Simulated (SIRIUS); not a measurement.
**K2Se under changes of volume**

One of the cells (37.690 Å³/atom); the others are scaled copies at fixed shape and fractional positions:

```
Se K
1.0
     0.00000    3.83800    3.83800
     3.83800    0.00000    3.83800
     3.83800    3.83800    0.00000
Se K
1 2
Direct
  0.00000 0.00000 0.00000
  0.75000 0.75000 0.75000
  0.25000 0.25000 0.25000
```

* Program: SIRIUS 7.12.0
* Functional: PBEsol
* Potentials or basis: PseudoDojo 0.4.1 PBEsol standard (scalar relativistic)
* Cutoff: 1177 eV
* Density cutoff: 4707 eV
* k mesh: 6 × 6 × 6
* Occupations: fermi-dirac, width 0.05 eV
* Spin: no spin polarisation

| volume (Å³/atom) | energy over the lowest point (meV/atom) | pressure (GPa) | gap on the mesh (eV) |
| --- | --- | --- | --- |
| 35.428 | ? | ? | ? |
| 36.182 | 0.38 | 0.3 | 2.14 |
| 36.936 | 0.00 | -0.1 | 2.10 |
| 37.690 | 1.25 | -0.4 | 2.06 |
| 38.444 | 3.96 | -0.7 | 2.02 |
| 39.197 | 7.97 | -1.0 | 1.98 |
| 39.951 | 13.15 | -1.2 | 1.94 |

Problem. What does the run at 35.428 Å³/atom give?

Solution. Energy over the lowest point 2.58 meV/atom; pressure 0.7 GPa; gap on the mesh 2.19 eV.

Worked out: A Birch-Murnaghan fit of order 3 (a polynomial in V^(-2/3)) to the other rows has its minimum at 36.72 Å³/atom with B0 = V·E''(V) = 17.4 GPa and B' = 4.5. It gives 2.59 meV/atom at 35.428 Å³/atom, against the run's 2.58, and -dE/dV = 0.7 GPa, against 0.7. A straight line through the other rows of the gap, of slope -2.02 eV per unit of ln V, extrapolates to 2.18 eV, against the run's 2.19.

Energies are extrapolated to zero smearing.

A mesh can miss the band edges. Spin-orbit coupling on Se is left out.

Timing: 7 timed runs behind this (PBEsol single point; inputs of 3 atoms) needed 84 s to 2.1 min of wall time each (median 1.7 min), on 4 threads of Intel Xeon Platinum 8259CL (Skylake/Cascade Lake). The hosts were shared with other jobs, which can slow a run.
